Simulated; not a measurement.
Electron–phonon coupling and T_c of Ti2Pd, calculated with an electronic-structure code

Space group I4/mmm (No. 139), 3 atoms in the cell of the first input below: a = 5.354 Å, b = 5.354 Å, c = 5.354 Å, α = 146.48°, β = 146.48°, γ = 48.14°.

The structure is a measured one, not always of the ambient phase, relaxed without spin–orbit coupling to zero pressure (pressure 0.0 GPa with this functional, without spin–orbit coupling). Functional: PBEsol.

Input:

```yaml
crystal:
  lattice:
    - [-1.544218473, 1.544218473, 4.8888106214]
    - [1.544218473, -1.544218473, 4.8888106214]
    - [1.544218473, 1.544218473, -4.8888106214]
  atoms:
    - { symbol: Ti, position: [0.3358135352, 0.3358135352, 0.0] }
    - { symbol: Ti, position: [0.6641864648, 0.6641864648, 0.0] }
    - { symbol: Pd, position: [0.0, 0.0, 0.0] }
basis:
  ecutwfc: 420
  ecutrho_ratio: 4
kpoints:
  mp_grid: { grid: [16, 16, 16] }
hamiltonian:
  xc: pbesol
scf:
  occupations: { method: methfessel_paxton, width: 0.2 }
output: {}
phonons:
  supercell: [2, 2, 2]
  qpath:
    path:
      - [[0.0, 0.0, 0.0], [0.0, 0.0, 0.5], [0.25, 0.25, 0.25], [0.0, 0.5, 0.0], [0.0, 0.0, 0.0], [0.5, 0.5, -0.5], [0.27494314, 0.72505686, -0.27494314]]
      - [[-0.27494314, 0.27494314, 0.27494314], [0.0, 0.0, 0.0]]
      - [[0.0, 0.0, 0.5], [-0.04988627, 0.04988627, 0.5]]
      - [[0.5, 0.5, -0.04988627], [0.5, 0.5, -0.5]]
    npoints: 6
  electrical_resistivity: { mesh: [32, 32, 32], temperatures: [50, 100, 200, 300, 500] }
  superconductivity: { mesh: [32, 32, 32], eliashberg_equations: false }
```

```bash
dft run input.yaml --threads 8 --pin off --max-ram 15360MiB --backend cpu --events-out ev --progress --plain --runs-dir out
```

Time: 17 min on 8 threads of AMD EPYC 7R43 64-Core Processor (Zen 3), on a shared host, peak memory 11 GiB.

On the finest mesh λ = 0.2721, ω_log = 17.083 meV, N(E_F) = 0.878 states per eV, spin and cell. λ by mesh: 32×32×32 0.272, 16×16×16 0.270, 8×8×8 0.285.

What T_c does McMillan's formula in the Allen–Dynes form give for μ* = 0.10?

T_c = (ω_log/1.2) exp[−1.04(1+λ)/(λ − μ*(1+0.62λ))] = (198.24 K/1.2) × exp(−1.3230/0.1552) = 0.03 K. By mesh, finest first, the same formula gives 0.03, 0.03, 0.06 K.

| μ* | McMillan (K) | Allen–Dynes with strong-coupling factors (K) |
| --- | --- | --- |
| 0.08 | 0.10 | 0.10 |
| 0.10 | 0.03 | 0.03 |
| 0.12 | 0.01 | 0.01 |
| 0.13 | 0.00 | 0.00 |
| 0.14 | 0.00 | 0.00 |
| 0.16 | 0.00 | 0.00 |
| 0.20 | 0.00 | 0.00 |

Caveats: a T_c this low hangs on μ* by orders of magnitude and means in effect no superconductivity; small supercell, couplings not converged in it.

Ti2Pd comes out as a weakly coupled metal: λ = 0.2721 leaves only a small net attraction once the Coulomb repulsion is subtracted. The phonon scale is not what suppresses pairing, since ω_log = 17.083 meV gives an ordinary prefactor; the small T_c comes from the exponential. The strong-coupling factors change nothing visible in the table, as expected in this limit.

A probable contributor is the modest density of states, 0.878 states per eV, spin and cell, shared among three atoms. In such compounds of an early and a late transition metal, the Pd 4d states lie mostly below the Fermi level, while the states at it are largely Ti 3d. Hybridisation between the two can open a pseudogap-like minimum, and a Fermi level near it would limit the electrons available for pairing. Because λ combines this density with the electron–phonon matrix elements and the lattice stiffness, the totals alone cannot establish which factor dominates.
